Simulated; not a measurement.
# ScCu: convergence with k mesh

Input of the first run (k mesh 3 × 3 × 3); the others differ in this setting and in those tied to it:

Contents of input.yaml:

```yaml
crystal:
  lattice:
    - [3.256, 0.0, 0.0]
    - [0.0, 3.256, 0.0]
    - [0.0, 0.0, 3.256]
  atoms:
    - { symbol: Cu, position: [-0.011558, -0.000245, -0.005466] }
    - { symbol: Sc, position: [0.487194, 0.497663, 0.500365] }
hamiltonian:
  xc: pbe
  pseudopotentials: { kind: paw }
kpoints:
  mp_grid: { grid: [3, 3, 3] }
scf:
  occupations: { method: fermi_dirac, width: 0.1 }
output:
  forces: true
  stress: true
  eigenvalues: true
```

Potentials or basis: built-in PAW.

Command:

```sh
$ dft run input.yaml --threads 2 --pin off --max-ram 5632MiB --backend cpu --events-out ev --progress --plain --runs-dir out
```

The cell isn't the ideal one: atoms moved at random, drawn with an rms of 0.05 Å.

Hardware: 2 threads of Intel(R) Xeon(R) Processor @ 2.50GHz (Skylake/Cascade Lake), with other jobs on the host.

The values tried are 3 × 3 × 3, 4 × 4 × 4, 5 × 5 × 5, 6 × 6 × 6, 7 × 7 × 7, 9 × 9 × 9, 11 × 11 × 11, 13 × 13 × 13, loosest first. From which on does the pressure stay within 0.1 GPa of the tightest run that finished?

From 7 × 7 × 7 on.

```tsv
k mesh	energy less the tightest run, at zero smearing (meV/atom)	pressure (GPa)	SCF cycles	CPU time (s)	peak memory (GiB)
3 × 3 × 3	180.40	0.65	6	2.4	0.32
4 × 4 × 4	29.16	0.34	6	3.6	0.34
5 × 5 × 5	-22.91	0.02	6	6.1	0.38
6 × 6 × 6	7.90	0.46	6	10	0.4
7 × 7 × 7	11.17	0.39	6	15	0.44
9 × 9 × 9	-0.15	0.33	6	33	0.55
11 × 11 × 11	0.46	0.28	6	57	0.72
13 × 13 × 13	0.00	0.32	6	96	0.98
```

Against the tightest run, the energy stays within 1 meV/atom from 9 × 9 × 9 on. Meshes of other sizes hit other points, so gaps and Fermi surfaces needn't settle smoothly. The tightest run that finished is the yardstick and may itself not be fully converged.
